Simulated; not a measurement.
One run on GdPd3 (Pm-3m): U = 2 eV on Gd f

These are results of DFT, PBE+U, all-electron LAPW, scalar-relativistic, not measurements.

Command: `dft run input.yaml --threads 2 --pin off --max-ram 6144MiB --backend cpu --events-out ev --progress --plain --runs-dir out`

```yaml
crystal:
  lattice:
    - [4.08, 0.0, 0.0]
    - [0.0, 4.08, 0.0]
    - [0.0, 0.0, 4.08]
  atoms:
    - { symbol: Gd, position: [0.0, 0.0, 0.0], spin: 7.0 }
    - { symbol: Pd, position: [0.0, 0.5, 0.5] }
    - { symbol: Pd, position: [0.5, 0.0, 0.5] }
    - { symbol: Pd, position: [0.5, 0.5, 0.0] }
magnetization:
  spin_polarized: true
kpoints:
  mp_grid: { grid: [8, 8, 8] }
scf:
  occupations: { method: fermi_dirac, width: 0.05 }
hamiltonian:
  xc: pbe
  pseudopotentials: { kind: all_electron, lapw: { basis_error: 0.001 } }
  hubbard: { sites: [{ species: Gd, l: f, u_eff: 2 }] }
output:
  forces: true
  stress: true
  eigenvalues: true
  hubbard: { sites: [{ species: Gd, l: f }, { species: Pd, l: d }] }
  populations: true
```

Output:

```
Gd: projections on atomic orbitals take those of the free atom 1s2 2s2 2p6 3s2 3p6 3d10 4s2 4p6 4d10 4f7 5s2 5p6 5d1 6s2, of charge +0.00 (hamiltonian.pseudopotentials.projection_atoms)
Pd: projections on atomic orbitals take those of the free atom 1s2 2s2 2p6 3s2 3p6 3d10 4s2 4p6 4d10, of charge +0.00 (hamiltonian.pseudopotentials.projection_atoms)
LAPW: plane waves up to 8.146 Å⁻¹, error target 1.0e-3 eV per atom; small_component_spin mean_spin; Pd in spheres of 1.409 Å, 28 of its electrons in bands, Dirac shells []; Gd in spheres of 1.476 Å, 34 of its electrons in bands, Dirac shells [] (how accurate: hamiltonian.pseudopotentials.lapw.basis_error, Limitations)
Engine: dft
Pseudopotentials: kind: all_electron
Pseudopotential: Gd, LAPW, valence charge 34, lapw/all_electron/scalar/gaussian/Gd, Koelling and Harmon's equation, gaussian nucleus
Pseudopotential: Pd, LAPW, valence charge 28, lapw/all_electron/scalar/gaussian/Pd, Koelling and Harmon's equation, gaussian nucleus
Functional definition: PBE
  parameter kappa = 0.804
  parameter beta = 0.06672455060314922
  exchange = pbe_x(kappa = kappa, mu = beta*pi^2/3)
  correlation = pbe_c(beta = beta)
Crystal: 4 atoms, lattice volume = 67.917 Å³
Basis set: ecut = 252.80920098047773 eV, 619 PW (Γ), exchange–correlation at level 2
Bands: 75, of which v1, the nominal top of the filled ones, is band 59 counted from 1 (58 counted from 0)
Symmetry: 48 space group operations
Space group: Pm-3m (ITA 221), of the structure as read, at distance tolerance 4.1e-5 Å
Magnetic group: BNS 221.92 (UNI 1594), of the structure as read, at distance tolerance 4.1e-5 Å
k-points: 35 of 512
Non-local potential: Gd, projectors of the file, none
Non-local potential: Pd, projectors of the file, none
Initial density: superposition of atomic densities (chi_scale 0.1, normalization cell, long waves kept (reshape's long-wave potential 0.00 eV rms))
Starting moments: Σ|m| = 7 μB on 1 of 4 sites
Initial wavefunctions: plane waves of lowest kinetic energy (no species holds an atomic orbital)
Functional: x = pbe(κ = 0.804, μ = 0.2195149727645171), c = pbe(β = 0.06672455060314922)
iter 1 solved again at ethr=1.18e-2 eV; its pass at ethr=1.00e-1 eV (dr2=1.39e1 eV) is discarded
SCF iter   1: F=—  HF=-718623.771647 eV  |F-HF|=—  |Δ(HF+E_count)|=         —  Δρ=4.93e-2 (↑4.93e-2 ↓4.83e-2)  dr2=1.39e1  dr2_m=3.16e-4  M=7.014 μB ∫|m|=7.092 μB  β_m=0.30  ethr=1.18e-2  ⟨swp⟩=2.0  Hψ=31383  notcnv=0
Mixer restart at iter 1: flushing history
[...]
the basis was enlarged: its passes take 1.3 MiB over the memory plan, 2 of 2 planned eigensolver slots
[...]
       -0.000000       7.055345       0.000000
        0.000000       0.000000       7.055345
  P = ⅓ Tr σ = 7.0553 GPa (70.553 kbar)
--- Band table (eV; the first three rows and the last of 70) ---
  k-point 0 ↑: bands = ["-303.2554", "-303.2554", "-303.2554", "-303.2462", "-303.2462", "-303.2462", "-303.1890", "-303.1890", "-303.1890", "-303.1890", "-303.1890", "-303.1890", "-303.1508", "-303.1508", "-303.1508", "-250.1966", "-250.1966", "-250.1966", "-121.7209", "-121.7209", "-121.7144", "-121.7144", "-121.7144", "-62.9756", "-62.9468", "-62.9468", "-28.8024", "-28.8024", "-28.8024", "-28. …
  k-point 1 ↑: bands = ["-303.2554", "-303.2554", "-303.2554", "-303.2462", "-303.2462", "-303.2462", "-303.1890", "-303.1890", "-303.1890", "-303.1890", "-303.1890", "-303.1890", "-303.1508", "-303.1508", "-303.1508", "-250.1966", "-250.1966", "-250.1966", "-121.7209", "-121.7209", "-121.7144", "-121.7144", "-121.7144", "-62.9746", "-62.9478", "-62.9468", "-28.7992", "-28.7992", "-28.7985", "-28. …
  k-point 2 ↑: bands = ["-303.2554", "-303.2554", "-303.2554", "-303.2462", "-303.2462", "-303.2462", "-303.1890", "-303.1890", "-303.1890", "-303.1890", "-303.1890", "-303.1890", "-303.1508", "-303.1508", "-303.1508", "-250.1966", "-250.1966", "-250.1966", "-121.7209", "-121.7209", "-121.7144", "-121.7144", "-121.7144", "-62.9719", "-62.9505", "-62.9469", "-28.7908", "-28.7908", "-28.7886", "-28. …
  k-point 34 ↓: bands = ["-303.2560", "-303.2560", "-303.2560", "-303.2490", "-303.2490", "-303.2490", "-303.1918", "-303.1918", "-303.1918", "-303.1918", "-303.1918", "-303.1918", "-303.1537", "-303.1537", "-303.1537", "-244.1960", "-244.1960", "-244.1960", "-115.7760", "-115.7760", "-115.7738", "-115.7738", "-115.7738", "-62.9678", "-62.9678", "-62.9678", "-28.8403", "-28.8403", "-28.8403", "-28 …
Occupation matrices written to <dir>
--- Löwdin populations: 4 sites ---
  site symbol       q [e]    m [muB]
     0     Gd     65.1086     7.0708
     1     Pd     45.3741    -0.0122
     2     Pd     45.3741    -0.0122
     3     Pd     45.3741    -0.0122
  spilling = 0.003808 (of n_electrons = 202.000000)
--- Occupation matrices: 4 shells (run DFT+U table (ortho-atomic); ε = 6.72e-6) ---
  Gd0 f_4F: site group Oh (m-3m)
  Gd0 f_4F up     Tr n = 6.9968  λ = 0.999 0.999 0.999 1.000 1.000 1.000 1.000  [3× z(x2-y2) 0.33 (T2u 1.00) T2u(1.00) | 3× z3 0.33 (T1u 1.00) T1u(1.00) | xyz 1.00 (A2u 1.00) A2u(1.00)]
  Gd0 f_4F dn     Tr n = 0.0860  λ = 0.009 0.009 0.009 0.012 0.015 0.015 0.015  [3× z3 0.33 (T1u 1.00) T1u(1.00) | xyz 1.00 (A2u 1.00) A2u(1.00) | 3× z(x2-y2) 0.33 (T2u 1.00) T2u(1.00)]
  Pd1 d_4D: site group D4h (4/mmm)
  Pd1 d_4D up     Tr n = 4.6895  λ = 0.928 0.933 0.933 0.938 0.957  [z2 0.75 (Eg 1.00) B1g(1.00) | 2× xz 0.50 (T2g 1.00) Eg(1.00) | yz 1.00 (T2g 1.00) B2g(1.00) | x2-y2 0.75 (Eg 1.00) A1g(1.00)]
  Pd1 d_4D dn     Tr n = 4.7024  λ = 0.931 0.937 0.937 0.942 0.957  [z2 0.75 (Eg 1.00) B1g(1.00) | 2× xz 0.50 (T2g 1.00) Eg(1.00) | yz 1.00 (T2g 1.00) B2g(1.00) | x2-y2 0.75 (Eg 1.00) A1g(1.00)]
  Pd2 d_4D: site group D4h (4/mmm)
  Pd2 d_4D up     Tr n = 4.6895  λ = 0.928 0.933 0.933 0.938 0.957  [z2 0.75 (Eg 1.00) B1g(1.00) | 2× yz 0.50 (T2g 1.00) Eg(1.00) | xz 1.00 (T2g 1.00) B2g(1.00) | x2-y2 0.75 (Eg 1.00) A1g(1.00)]
  Pd2 d_4D dn     Tr n = 4.7024  λ = 0.931 0.937 0.937 0.942 0.957  [z2 0.75 (Eg 1.00) B1g(1.00) | 2× yz 0.50 (T2g 1.00) Eg(1.00) | xz 1.00 (T2g 1.00) B2g(1.00) | x2-y2 0.75 (Eg 1.00) A1g(1.00)]
  Pd3 d_4D: site group D4h (4/mmm)
  Pd3 d_4D up     Tr n = 4.6895  λ = 0.928 0.933 0.933 0.938 0.957  [x2-y2 1.00 (Eg 1.00) B1g(1.00) | 2× xz 0.50 (T2g 1.00) Eg(1.00) | xy 1.00 (T2g 1.00) B2g(1.00) | z2 1.00 (Eg 1.00) A1g(1.00)]
  Pd3 d_4D dn     Tr n = 4.7024  λ = 0.931 0.937 0.937 0.942 0.957  [x2-y2 1.00 (Eg 1.00) B1g(1.00) | 2× xz 0.50 (T2g 1.00) Eg(1.00) | xy 1.00 (T2g 1.00) B2g(1.00) | z2 1.00 (Eg 1.00) A1g(1.00)]
  Tr n, λ and their labels are of the run-group-symmetrised matrices; stabiliser: 48 of 96 elements of G0×{1,Θ} (closed), max defect 4.1e-15 at τ = 1.4e-6
```

populations.tsv:

```
# site	symbol	l	j	q_up	q_dn
# orbitals = lowdin
# n_electrons = 202.000000
# spilling = 0.003808
# projection_atom_Gd: 1s2 2s2 2p6 3s2 3p6 3d10 4s2 4p6 4d10 4f7 5s2 5p6 5d1 6s2
# projection_atom_Pd: 1s2 2s2 2p6 3s2 3p6 3d10 4s2 4p6 4d10
0	Gd	0_1S	-	1.000000	1.000000
0	Gd	0_2S	-	0.999996	0.999996
0	Gd	0_3S	-	0.999953	0.999952
0	Gd	0_4S	-	0.999493	0.999496
0	Gd	0_5S	-	0.991309	0.992549
0	Gd	0_6S	-	0.665912	0.651530
0	Gd	1_2P	-	3.000000	3.000000
0	Gd	1_3P	-	2.999999	2.999999
0	Gd	1_4P	-	2.999974	2.999974
0	Gd	1_5P	-	2.995264	2.989720
0	Gd	2_3D	-	4.999998	4.999998
0	Gd	2_4D	-	4.999974	4.999972
0	Gd	2_5D	-	1.441022	1.299737
0	Gd	3_4F	-	6.996813	0.086003
1	Pd	0_1S	-	1.000000	1.000000
1	Pd	0_2S	-	0.999983	0.999982
1	Pd	0_3S	-	0.999740	0.999717
1	Pd	0_4S	-	0.996423	0.996094
1	Pd	1_2P	-	3.000000	3.000000
1	Pd	1_3P	-	2.999965	2.999962
1	Pd	1_4P	-	2.995350	2.994945
1	Pd	2_3D	-	4.999997	4.999997
1	Pd	2_4D	-	4.689473	4.702441
2	Pd	0_1S	-	1.000000	1.000000
2	Pd	0_2S	-	0.999983	0.999982
2	Pd	0_3S	-	0.999740	0.999717
2	Pd	0_4S	-	0.996423	0.996094
2	Pd	1_2P	-	3.000000	3.000000
2	Pd	1_3P	-	2.999965	2.999962
2	Pd	1_4P	-	2.995350	2.994945
2	Pd	2_3D	-	4.999997	4.999997
2	Pd	2_4D	-	4.689473	4.702441
3	Pd	0_1S	-	1.000000	1.000000
3	Pd	0_2S	-	0.999983	0.999982
3	Pd	0_3S	-	0.999740	0.999717
3	Pd	0_4S	-	0.996423	0.996094
3	Pd	1_2P	-	3.000000	3.000000
3	Pd	1_3P	-	2.999965	2.999962
3	Pd	1_4P	-	2.995350	2.994945
[...]
```

Site moments (μB): Gd1 7.01, Pd2 -0.01, Pd3 -0.01, Pd4 -0.01. Cell moment 7.02 μB.

The magnetic group in the log treats spin as a scalar label, without spin–orbit coupling.

Spin–orbit coupling is left out although heavy atoms are present. With open f shells a run can end in a state that isn't the lowest. None of this fixes the real material's magnetic order: only patterns that fit the cell were computed, without spin fluctuations and on one mesh and smearing, with a functional that can overstate moments.

It took 79 s on 2 threads of Arm Neoverse V2 (shared host), peak memory 1 GiB.
